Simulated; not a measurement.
Runs of the program on TiAu. It takes space group P-6m2 (No. 187, hexagonal). The conventional cell has a = 2.986 Å, b = 2.986 Å, c = 4.554 Å, α = 90.00°, β = 90.00°, γ = 120.00°. Around Au (site symmetry -6m2) lie 6 Ti at 2.86 Å and 6 Au at 2.99 Å. Ti (site symmetry -6m2) has 6 Au at 2.86 Å and 6 Ti at 2.99 Å as nearest neighbours. Measurements of this composition are mostly on another form, of space group No. 51.

```csv
task,spin,cell,target pressure (GPa),points for each segment of the path,gap on the mesh (eV),pressure (GPa)
relaxation of cell and atoms,off,relaxed to 2 GPa,2,-,none,2.0
band structure,off,as given,-,14,none,-7.3
band structure,"SOC, no magnetisation",as given,-,14,none,(a)
relaxation of cell and atoms,off,relaxed to 30 GPa,30,-,none,30.0
relaxation of cell and atoms,off,relaxed to 20 GPa,20,-,none,20.0
```

Alike in all rows: level PBEsol; potentials or basis built-in PAW; k mesh 10 × 10 × 6; cutoff (eV) 420; smearing fermi-dirac 0.05 eV.

Problem. Fill in the values left out.

Solution. (a) -8.1.

Caveats: the PAW data sets come from PBE, with cores solved anew for the run's functional, which leaves a small shift of forces and pressure; the plane-wave basis is chosen anew once the cell has moved, so the energies of steps on either side of that aren't comparable (some runs); spin-orbit coupling is left out, which moves the levels of the heavy elements (some runs).

A k mesh can miss the band edges, and rows without SOC leave out spin-orbit coupling on Au.

A gap of «none» marks a metal or a gap under the smearing width.

Wall times with 2 atoms in the input: PBEsol band structure, 7 s; PBEsol cell relaxation (3 runs), 14 to 21 s each; PBEsol band structure with spin-orbit coupling, 26 s. They ran on 2 threads of AMD EPYC 7R43 (Zen 3). Launch command: `dft run input.yaml --threads 2 --pin off --max-ram 5632MiB --backend cpu --events-out ev --progress --plain --runs-dir out`. This isn't a like-for-like benchmark. The hosts were shared with other jobs. The program was a development build.
